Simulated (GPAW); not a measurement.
# Cu (P-1) in GPAW: relaxation of the atoms with LDA

Aim: the relaxation of the atoms of Cu with LDA.

All numbers are computed with GPAW 26.7.0; they aren't measurements. Logs are shortened: lines on timing, memory, paths and dates and some standing lists are left out, and cuts for length are marked. The log counts tension as positive stress, the text compression.

## 1. The cell of the first run

The typed cell holds 2 atoms: a = 2.482 Å, b = 2.491 Å, c = 3.974 Å, α = 88.43°, β = 94.71°, γ = 111.04°.

This isn't the form of Cu at room conditions, which is fcc.

## 2. Relaxation of the atoms, LDA (cell sheared at random, sigma 0.03, atoms nudged by 0.01 Å)

run.py

```python
from ase.io import read, write
from ase.optimize import BFGSLineSearch
from gpaw import GPAW, PW, setup_paths

setup_paths.insert(0, '.')

atoms = read('Cu.xyz')

calc = GPAW(mode=PW(600),
            xc='LDA',
            kpts={'size': (10, 10, 6), 'gamma': True},
            occupations={'name': 'fermi-dirac', 'width': 0.05},
            nbands=23,
            convergence={'density': 1e-05, 'energy': 1e-05},
            maxiter=150,
            txt='gpaw.txt')
atoms.calc = calc
opt = BFGSLineSearch(atoms, trajectory='relax.traj', logfile='-')
done = opt.run(fmax=0.02, steps=60)
calc.write('gs.gpw')
write('result.traj', atoms)
print('Converged:', done)
print('Cell:', atoms.cell.cellpar().round(4))
print('Volume:', round(atoms.get_volume(), 4))
print(atoms.get_scaled_positions().round(5))
```

Cu.xyz

```xyz
2
Lattice="-1.5174913400 1.3756329300 1.4026501800 1.4751075000 -1.4270945600 1.4121680500 2.9027529500 2.7128816000 -0.0983950600" Properties=species:S:1:pos:R:3 pbc="T T T"
Cu    -0.0358635426     -0.0532133210      2.8098156847
Cu     1.4236642576      1.3324616760      1.3632141303
```

Potentials or basis: PAW data sets generated in the run's folder for this functional, pw.

The run is started by

```console
$ gpaw-setup -f LDA Cu
$ OMP_NUM_THREADS=1 python run.py
```

gpaw.txt:

```text
__  _  _
 | _ |_)|_||  |
 |__||  | ||/\| - 26.7.0

Input parameters:
  mode=PW(ecut=600.0),
  convergence={'density': 1e-05, 'energy': 1e-05},
  kpts=MonkhorstPack(size=(10, 10, 6), gamma=True),
  maxiter=150,
  nbands=23,
  occupations=Occupations(name='fermi-dirac', width=0.05),
  xc=XC(name='LDA')

Diagonalizing LCAO Hamiltonian
Converting LCAO to pw mode

       Cu

           Cu

Atoms  # Å, Bohr magnetons
|   | symbol |         x |         y |        z |    initial magnetic moments |
|---|--------|-----------|-----------|----------|-----------------------------|
| 0 |     Cu | -0.035864 | -0.053213 | 2.809816 | ( 0.0000,  0.0000,  0.0000) |
| 1 |     Cu |  1.423664 |  1.332462 | 1.363214 | ( 0.0000,  0.0000,  0.0000) |

Unit cell  # Å
| periodic |         x |         y |         z |  lengths |     angles |
|----------|-----------|-----------|-----------|----------|------------|
|      yes | -1.517491 |  1.375633 |  1.402650 | 2.482453 |  88.429408 |
|      yes |  1.475108 | -1.427095 |  1.412168 | 2.491337 |  94.714989 |
|      yes |  2.902753 |  2.712882 | -0.098395 | 3.974341 | 111.044376 |

Number of symmetries: 1
Symmetry operations  # r_c * U_cc + t_c -> r_c
|   | kind |            matrix            |
|---|------|------------------------------|
| 0 |  E   |  1, 0, 0,  0, 1, 0,  0, 0, 1 |

BZ-sampling:
  Number of BZ points: 600
  Number of IBZ points: 304

  Monkhorst-Pack size: [10, 10, 6]
  Monkhorst-Pack shift: [0.05, 0.05, 0.08333333333333333]

K-points  # in reciprocal-cell coordinates
|     |                                coordinates |     weight |
|-----|--------------------------------------------|------------|
|   0 | (  0.00000000,   0.00000000,   0.00000000) | 0.00166667 |
|   1 | (  0.00000000,   0.00000000,   0.16666667) | 0.00333333 |
|   2 | (  0.00000000,   0.00000000,   0.33333333) | 0.00333333 |
|   3 | (  0.00000000,   0.00000000,   0.50000000) | 0.00166667 |
|   4 | (  0.00000000,   0.10000000,  -0.33333333) | 0.00333333 |
|   5 | (  0.00000000,   0.10000000,  -0.16666667) | 0.00333333 |
|   6 | (  0.00000000,   0.10000000,   0.00000000) | 0.00333333 |
|   7 | (  0.00000000,   0.10000000,   0.16666667) | 0.00333333 |
|   8 | (  0.00000000,   0.10000000,   0.33333333) | 0.00333333 |
|   9 | (  0.00000000,   0.10000000,   0.50000000) | 0.00333333 |
| ... |                                            |            |
| 303 | (  0.50000000,   0.50000000,   0.50000000) | 0.00166667 |

Plane wave coefficients: 782
Cutoff: 600.0 eV

Spin-components: 1 (collinear spins)
Bands:           23
Projectors:      12
Spin-degeneracy: 2
Datatype:        complex128

Parallelization:
  kpt:    1
  domain: 1
  band:   1

Density:
  Valence electrons: 22.0
  Components: 1
  Grid points: [15 15 24]
  Charge: 0.0  # |e|

Potential:
  Grid points: [15 15 24]

species:
  Cu:
    name:    Copper
    Z:       29.0
    valence: 11
    core:    18
    charge:  0.0  # [|e|]
    compensation charges:
      type: gauss
      rc: 0.33  # [Å]
      lmax: 2
    cutoffs:
      filter: 2.06  # [Å]
      core: 2.43  # [Å]
    projectors
    | kind |    occ | energy [eV] | rcut [Å] |
    |------|--------|-------------|----------|
    |   4s |  1.000 |      -4.857 |    1.164 |
    |   4p |  0.000 |      -0.783 |    1.164 |
    |   3d | 10.000 |      -5.325 |    1.058 |
    |    s |        |      22.355 |    1.164 |
    |    p |        |      26.429 |    1.164 |
    |    d |        |      21.887 |    1.058 |

    Using partial waves for Cu as LCAO basis

Reference energy: -89902.194105  # eV

eigensolver:
  PPCG
  Converge bands: occupied
  niter=2

density mixing:
  MSR1-Mixer
  Pratt-step length: 0.05
  Maximum mixing coefficient: 0.75
  Old densities: 10
  SVD Regularization: 0.005
  Good broyden scale: 1.0
  Trust region scale: 1.0
  Backstep threshold: 4.0
  History deletion threshold: 6.0
  Fourier metric: weight=20.0, sigma=0.015

occupation numbers:
  Fermi-Dirac:
    width: 0.0500  # eV

poisson solver:
  ecut: 4800.0  # eV

xc functional:
  name: None

convergence criteria:
- Maximum integral of absolute [dens]ity change: 1e-05 electrons / valence electron
- Maximum [total energy] change in last 3 cyles: 1e-05 eV / valence electron
- Maximum integral of absolute [eigenst]ate change: 4e-08 eV^2 / valence electron
maximum number of iterations: 150

SCF iterations
|iter     | |      energy | eigst |  dens |
|---------|-|-------------|-------|-------|
|iter:   1| |  -11.316827 | -0.16 |       |
|iter:   2| |  -10.514766 | -2.38 | -0.88 |
|iter:   3| |   -9.249462 | -1.36 | -0.98 |
|iter:   4| |   -9.222079 | -3.94 | -1.84 |
|iter:   5| |   -9.202330 | -3.65 | -1.97 |
|iter:   6| |   -9.202362 | -6.00 | -3.62 |
|iter:   7| |   -9.202362c| -6.72 | -3.68 |
|iter:   8| |   -9.202366c| -6.34 | -3.80 |
|iter:   9| |   -9.202366c| -8.28c| -4.41 |
|iter:  10| |   -9.202365c| -9.00c| -4.72 |
|iter:  11| |   -9.202365c| -8.30c| -5.28c|
[... 69 lines left out ...]
convergence criteria:
- Maximum integral of absolute [dens]ity change: 1e-05 electrons / valence electron
- Maximum [total energy] change in last 3 cyles: 1e-05 eV / valence electron
- Maximum integral of absolute [eigenst]ate change: 4e-08 eV^2 / valence electron
maximum number of iterations: 150

SCF iterations
|iter     | |      energy | eigst |  dens |
|---------|-|-------------|-------|-------|
|iter:   1| |   -9.202671 | -3.72 |       |
|iter:   2| |   -9.202648 | -6.16 | -3.23 |
|iter:   3| |   -9.202572c| -5.54 | -3.28 |
|iter:   4| |   -9.202565c| -6.35 | -3.76 |
|iter:   5| |   -9.202564c| -7.79c| -4.28 |
|iter:   6| |   -9.202564c| -8.56c| -4.62 |
|iter:   7| |   -9.202564c| -8.96c| -5.39c|

Converged in 7 steps
Energy contributions relative to reference atoms: (reference = -89902.194105)

Energy contributions:
  Kinetic:         -22.618507
  Coulomb:          17.770801
  Zero:              0.021764
  External:          0.000000
  Xc:               -4.372966
  Entropy:          -0.007315
  Spinorbit:         0.000000
  ----------------------------
  Free energy:      -9.206222
  Extrapolated:     -9.202564
[... 54 lines left out ...]
convergence criteria:
- Maximum integral of absolute [dens]ity change: 1e-05 electrons / valence electron
- Maximum [total energy] change in last 3 cyles: 1e-05 eV / valence electron
- Maximum integral of absolute [eigenst]ate change: 4e-08 eV^2 / valence electron
maximum number of iterations: 150

SCF iterations
|iter     | |      energy | eigst |  dens |
|---------|-|-------------|-------|-------|
|iter:   1| |   -9.202627c| -4.24 |       |
|iter:   2| |   -9.202626c| -6.63 | -3.81 |
|iter:   3| |   -9.202622c| -6.91 | -3.84 |
|iter:   4| |   -9.202622c| -7.45c| -4.15 |
|iter:   5| |   -9.202621c| -8.32c| -4.68 |
|iter:   6| |   -9.202622c| -7.70c| -5.12c|

Converged in 6 steps
Energy contributions relative to reference atoms: (reference = -89902.194105)

Energy contributions:
  Kinetic:         -22.619507
  Coulomb:          17.771629
  Zero:              0.021764
  External:          0.000000
  Xc:               -4.372850
  Entropy:          -0.007315
  Spinorbit:         0.000000
  ----------------------------
  Free energy:      -9.206279
  Extrapolated:     -9.202622
[... 31 lines left out ...]
Forces  # eV/Ang
|        x |        y |        z |
|----------|----------|----------|
|  0.00112 | -0.00191 | -0.00120 |  # Cu   0
| -0.00112 |  0.00191 |  0.00120 |  # Cu   1

# Writing to gs.gpw (mode='')
```

stdout:

```text
Step[ FC]          Energy          fmax
BFGSLineSearch:    0[  0]       -9.206023       0.0474
BFGSLineSearch:    1[  1]       -9.206222       0.0275
BFGSLineSearch:    2[  2]       -9.206279       0.0025
Converged: True
Cell: [  2.4825   2.4913   3.9743  88.4294  94.715  111.0444]
Volume: 22.8627
[[0.99839 0.00157 0.99997]
 [0.50161 0.49843 0.50003]]
```

Wall time 3.7 min (1 thread of Arm Neoverse V1, shared host); peak memory 0.25 GiB.

Results:

- Free energy: -9.2063 eV
- Energy gained by relaxing: 0.1 meV/atom
- Ionic steps: 3
- Band gap on the k mesh: none (metal or under the smearing width)

Forces on the atoms (eV/Å):
```
Cu   0.001 -0.002 -0.001
Cu  -0.001  0.002  0.001
```

The path:
```csv
step,energy change (eV),largest force (eV/Å)
1,0.0000,0.0474
2,-0.0002,0.0275
3,-0.0003,0.0025
```

Final structure:
```
Cu
1.0
    -1.51749    1.37563    1.40265
     1.47511   -1.42709    1.41217
     2.90275    2.71288   -0.09840
Cu
2
Direct
  0.99839 0.00157 0.99997
  0.50161 0.49843 0.50003
```

Levels at points of the mesh, in eV from the Fermi level:
```
           k point  band 8  band 9  band 10  band 11  band 12  band 13  band 14  band 15
(0.00, 0.00, 0.00)   -2.31   -2.07    -2.07    -1.40    -0.49     4.78    17.72    18.17
(0.00, 0.00, 0.50)   -2.46   -2.44    -2.44    -2.18    -2.17    14.40    14.41    20.70
(0.00, 0.50, 0.00)   -2.34   -1.97    -1.96     0.24     0.26     9.18     9.25     9.67
(0.00, 0.50, 0.50)   -1.93   -1.45    -1.40    -0.70    -0.67     4.45     4.52    16.15
(0.50, 0.00, 0.00)   -2.35   -1.97    -1.97     0.30     0.32     8.18     8.24    10.85
(0.50, 0.00, 0.50)   -2.03   -1.48    -1.35    -1.13    -0.07     3.83     5.36    16.41
(0.50, 0.50, 0.00)   -1.67   -1.47    -1.44    -0.98     4.04     6.91     8.64     9.49
(0.50, 0.50, 0.50)   -2.59   -1.57    -1.57     3.01     3.06     5.11     5.18    12.08
```

Caveat: the real-space grid changes only in steps as the cell moves.
